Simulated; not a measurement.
**NiO2: the effect of functional**

The system is NiO2.

```xyz
3
Lattice="2.7988 0.0000 0.0000 -1.3994 2.4238 0.0000 0.0000 0.0000 4.6183" Properties=species:S:1:pos:R:3 pbc="T T T"
Ni    0.0000    0.0000    2.3091
O     0.0000    1.6159    1.3576
O     1.3994    0.8079    3.2607
```

The cell comes from a database or a generator and needn't be the stable form of this composition.

Alike in all runs:

```yaml
Program: an electronic-structure code
Task: band structure
Potentials_or_basis: all-electron LAPW, scalar-relativistic
Cutoff: 440 eV (chosen from the basis error)
Basis_error_allowed: 0.002 eV/atom
k_mesh: 11 × 11 × 6
Occupations: fermi-dirac, width 0.05 eV
Spin: collinear spin, ferromagnetic start
Starting_moments: "[1.0, 0.0, 0.0] μB"
```

| functional | gap on the mesh (eV) | pressure (GPa) | largest force (eV/Å) |
| --- | --- | --- | --- |
| PBE | 0.97 | 2.9 | 0.04 |
| LDA | 0.83 | -11.0 | 0.86 |
| PBEsol | 0.90 | -4.6 | 0.48 |
| r2SCAN | ? | ? | ? |

**Question.** What does the run with functional r2SCAN give?

**Answer.** gap on the mesh 1.39 eV; pressure -5.2 GPa; largest force 0.41 eV/Å.

Caveats: the starting moments weren't kept.

A k mesh can miss the band edges.

Wall-clock times with 3 atoms in the input: PBEsol band structure, 48 s; LDA band structure, 48 s; PBE band structure, 56 s; r2SCAN band structure, 76 s. They ran on 4 threads of Intel Xeon at 2.5 GHz (Skylake/Cascade Lake). The times give a sense of scale, and aren't a controlled comparison. The hosts were shared, and the program was a development build.
